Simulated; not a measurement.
Crystal: BaCo2As2.

```xyz
5
Lattice="-2.0010 2.0010 6.1956 2.0010 -2.0010 6.1956 2.0010 2.0010 -6.1956" Properties=species:S:1:pos:R:3 pbc="T T T"
Ba    0.0000    0.0000    0.0000
As    0.0000    0.0000    4.2492
As    0.0000    0.0000    8.1420
Co    2.0010    0.0000    3.0978
Co    0.0000    2.0010    3.0978
```

The cell is a database's computed one.

```yaml
Program: an electronic-structure code
Task: relaxation of cell and atoms
Functional: RPBE
Potentials_or_basis: built-in PAW
Cutoff: "420 eV (not typed: the program's choice for these potentials)"
k_mesh: 9 × 9 × 9
Occupations: fermi-dirac, width 0.05 eV
Spin: collinear spin, ferromagnetic start
Starting_moments: "[0.0, 0.0, 0.0, 2.0, 2.0] μB"
```

At the start: volume 19.85 Å³/atom.

Where does the relaxation end?

It ends after 6 steps and the volume is 20.50 Å³/atom (+3.3 %); space group I4/mmm (No. 139, to 0.05 Å); moment 1.09 μB per cell.

Step by step:
| step | energy change (eV) | largest force (eV/Å) | volume (Å³) |
| --- | --- | --- | --- |
| 1 | 0.0000 | 0.7046 | 99.23 |
| 2 | -0.0535 | 0.3079 | 101.70 |
| 3 | -0.0626 | 0.0381 | 102.13 |
| 4 | -0.0629 | 0.0026 | 102.57 |
| 5 | -0.0629 | 0.0002 | 102.48 |
| 6 | -0.0639 | 0.0004 | 102.48 |

Final structure:
```xyz
5
Lattice="-2.0114 2.0114 6.3324 2.0114 -2.0114 6.3324 2.0114 2.0114 -6.3324" Properties=species:S:1:pos:R:3 pbc="T T T"
Ba    0.0000    0.0000    0.0000
As    0.0000    0.0000    4.3797
As    0.0000    0.0000    8.2852
Co    2.0114    0.0000    3.1662
Co    0.0000    2.0114    3.1662
```

Caveat: the plane-wave basis is chosen anew once the cell has moved, so the energies of steps on either side of that aren't comparable; the PAW data sets come from PBE, with cores solved anew for the run's functional, which leaves a small shift of forces and pressure.

Timing: the RPBE cell relaxation behind this (5 atoms in its input) took 2.3 min of wall time on 2 threads of Intel Xeon Platinum 8259CL (Skylake/Cascade Lake), with a peak memory of 0.86 GiB. Command: `dft run input.yaml --threads 2 --pin off --max-ram 5632MiB --backend cpu --events-out ev --progress --plain --runs-dir out`. The host was shared, and the program was a development build.
